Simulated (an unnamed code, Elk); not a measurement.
Where the states of InSb lie

```cif
data_structure
_symmetry_space_group_name_H-M 'Pmmn:1'
_symmetry_Int_Tables_number 59
_cell_length_a 5.3570
_cell_length_b 5.7120
_cell_length_c 3.0630
_cell_angle_alpha 90.000
_cell_angle_beta 90.000
_cell_angle_gamma 90.000
_cell_volume 93.73
loop_
_atom_site_label
_atom_site_type_symbol
_atom_site_symmetry_multiplicity
_atom_site_Wyckoff_symbol
_atom_site_fract_x
_atom_site_fract_y
_atom_site_fract_z
_atom_site_occupancy
In1 In 2 a 0.00000 0.00000 0.00000 1
Sb1 Sb 2 b 0.50000 0.00000 0.83500 1
```

The runs use the primitive cell with vectors (5.357, 0.000, 0.000), (0.000, 5.712, 0.000), (0.000, 0.000, 3.063) Å, to which the k mesh refers.

It takes space group Pmmn (No. 59, orthorhombic). Conventional cell: a = 5.357 Å, b = 5.712 Å, c = 3.063 Å, α = 90.00°, β = 90.00°, γ = 90.00°. In (site symmetry mm2) is surrounded by 4 Sb at 2.73 to 2.90 Å and 2 In at 3.06 Å. Around Sb (site symmetry mm2) lie 4 In at 2.73 to 2.90 Å and 2 Sb at 3.06 Å.

The geometry is COD entry 1525500, unchecked; take it as a test cell.

No spin–orbit coupling, which matters for the heavy atoms here.

The calculation used DFT, PBE, all-electron APW+lo, Dirac cores, scalar-relativistic bands (Elk 11.2.3 with local patches).

Numerical set-up: a Γ-centred 6×5×9 k mesh, Fermi–Dirac smearing of 0.0272 eV, R·Kmax = 8 on the mean sphere radius, lmax = 10, no spin polarisation; the unnamed code's LAPW agrees with Elk's plain run of this crystal in finding no gap (where the two part, Elk's levels and gaps are left out).

States per eV and cell, averaged over 0.6 eV, from -9.6 to 5.9 eV, with energies (bin centres) from the Fermi level; empty bins are left out. The partial columns, the largest 5 alone, are parts inside the muffin-tin spheres by angular momentum, or the part between the spheres (interstitial), summed over atoms of an element.

```json
{"E (eV)": "-9.4", "total": "1.06", "interstitial": "0.41", "Sb p": "0.02", "In p": "0.02", "In s": "0.05", "Sb s": "0.51"}
{"E (eV)": "-8.8", "total": "0.82", "interstitial": "0.30", "Sb p": "0.02", "In p": "0.02", "In s": "0.02", "Sb s": "0.43"}
{"E (eV)": "-8.2", "total": "0.64", "interstitial": "0.26", "Sb p": "0.03", "In p": "0.01", "In s": "0.06", "Sb s": "0.25"}
{"E (eV)": "-7.6", "total": "0.62", "interstitial": "0.32", "Sb p": "0.06", "In p": "0.01", "In s": "0.15", "Sb s": "0.06"}
{"E (eV)": "-7.1", "total": "0.86", "interstitial": "0.45", "Sb p": "0.10", "In p": "0.02", "In s": "0.23", "Sb s": "0.04"}
{"E (eV)": "-6.5", "total": "0.98", "interstitial": "0.51", "Sb p": "0.11", "In p": "0.03", "In s": "0.25", "Sb s": "0.06"}
{"E (eV)": "-5.9", "total": "1.11", "interstitial": "0.57", "Sb p": "0.14", "In p": "0.04", "In s": "0.26", "Sb s": "0.08"}
{"E (eV)": "-5.3", "total": "1.81", "interstitial": "0.98", "Sb p": "0.30", "In p": "0.09", "In s": "0.30", "Sb s": "0.10"}
{"E (eV)": "-4.8", "total": "1.19", "interstitial": "0.64", "Sb p": "0.22", "In p": "0.07", "In s": "0.15", "Sb s": "0.08"}
{"E (eV)": "-4.2", "total": "1.58", "interstitial": "0.87", "Sb p": "0.35", "In p": "0.10", "In s": "0.13", "Sb s": "0.09"}
{"E (eV)": "-3.6", "total": "1.80", "interstitial": "1.00", "Sb p": "0.41", "In p": "0.13", "In s": "0.14", "Sb s": "0.07"}
{"E (eV)": "-3.0", "total": "1.93", "interstitial": "1.07", "Sb p": "0.47", "In p": "0.17", "In s": "0.11", "Sb s": "0.06"}
{"E (eV)": "-2.4", "total": "1.56", "interstitial": "0.86", "Sb p": "0.39", "In p": "0.14", "In s": "0.07", "Sb s": "0.05"}
{"E (eV)": "-1.9", "total": "2.37", "interstitial": "1.30", "Sb p": "0.62", "In p": "0.24", "In s": "0.09", "Sb s": "0.05"}
{"E (eV)": "-1.3", "total": "2.01", "interstitial": "1.09", "Sb p": "0.53", "In p": "0.20", "In s": "0.08", "Sb s": "0.04"}
{"E (eV)": "-0.7", "total": "1.53", "interstitial": "0.81", "Sb p": "0.38", "In p": "0.15", "In s": "0.09", "Sb s": "0.04"}
{"E (eV)": "-0.1", "total": "1.45", "interstitial": "0.76", "Sb p": "0.29", "In p": "0.16", "In s": "0.11", "Sb s": "0.06"}
{"E (eV)": "0.5", "total": "1.57", "interstitial": "0.81", "Sb p": "0.32", "In p": "0.18", "In s": "0.11", "Sb s": "0.07"}
{"E (eV)": "1.0", "total": "1.88", "interstitial": "0.97", "Sb p": "0.37", "In p": "0.22", "In s": "0.13", "Sb s": "0.08"}
{"E (eV)": "1.6", "total": "1.68", "interstitial": "0.88", "Sb p": "0.31", "In p": "0.21", "In s": "0.12", "Sb s": "0.06"}
{"E (eV)": "2.2", "total": "1.39", "interstitial": "0.74", "Sb p": "0.25", "In p": "0.18", "In s": "0.09", "Sb s": "0.05"}
{"E (eV)": "2.8", "total": "1.58", "interstitial": "0.89", "Sb p": "0.26", "In p": "0.17", "In s": "0.08", "Sb s": "0.06"}
{"E (eV)": "3.3", "total": "2.34", "interstitial": "1.35", "Sb p": "0.35", "In p": "0.25", "In s": "0.13", "Sb s": "0.08"}
{"E (eV)": "3.9", "total": "2.85", "interstitial": "1.66", "Sb p": "0.43", "In p": "0.32", "In s": "0.13", "Sb s": "0.08"}
{"E (eV)": "4.5", "total": "2.52", "interstitial": "1.46", "Sb p": "0.42", "In p": "0.28", "In s": "0.09", "Sb s": "0.06"}
{"E (eV)": "5.1", "total": "2.30", "interstitial": "1.39", "Sb p": "0.28", "In p": "0.29", "In s": "0.08", "Sb s": "0.05"}
{"E (eV)": "5.7", "total": "2.11", "interstitial": "1.26", "Sb p": "0.24", "In p": "0.28", "In s": "0.07", "Sb s": "0.04"}
```

Task: Which of the resolved shells contributes most within 0.3 eV of the Fermi level?

Result: Sb p, with 20 % of all states there; In p follows with 11 %.

Wall time with 4 atoms in the input: unnamed code, 2.7 min on one thread (processor not recorded). Time covers all that its run computed. Some hosts were shared, so times are rough. The unnamed code was a development build.
